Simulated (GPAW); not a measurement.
K2S:

```
K S
1.0
     0.00000    3.70694    3.70694
     3.70694    0.00000    3.70694
     3.70694    3.70694    0.00000
K S
2 1
Direct
  0.25000 0.25000 0.25000
  0.75000 0.75000 0.75000
  0.00000 0.00000 0.00000
```

The cell is a database's computed one.

Base run:

* Program: GPAW 26.7.0
* Functional: PBE
* Potentials or basis: GPAW PAW data sets (gpaw-data 1.2.1)
* Cutoff: 600 eV
* Basis: pw
* k mesh: 6 × 6 × 6
* Occupations: fermi-dirac, width 0.05 eV
* Spin: no spin polarisation

Its results: band gap on the k mesh 2.37 eV, indirect (least direct gap 2.56 eV); pressure 0.3 GPa.

Question: The run is repeated on the same cell with these changes: functional from PBE to LDA; potentials or basis from GPAW PAW data sets (gpaw-data 1.2.1) to the program's PAW data sets (release 1.2.1) made for this functional. What comes out?

Answer: Band gap on the k mesh 2.10 eV, indirect (least direct gap 2.30 eV); pressure -1.8 GPa.

Wall times with 3 atoms in the input: PBE single point, 14 s; LDA band structure, 1.7 min. They ran on one thread of Intel Xeon 6975P-C (Granite Rapids). The times give a sense of scale, and aren't a controlled comparison. The hosts were shared with other jobs.
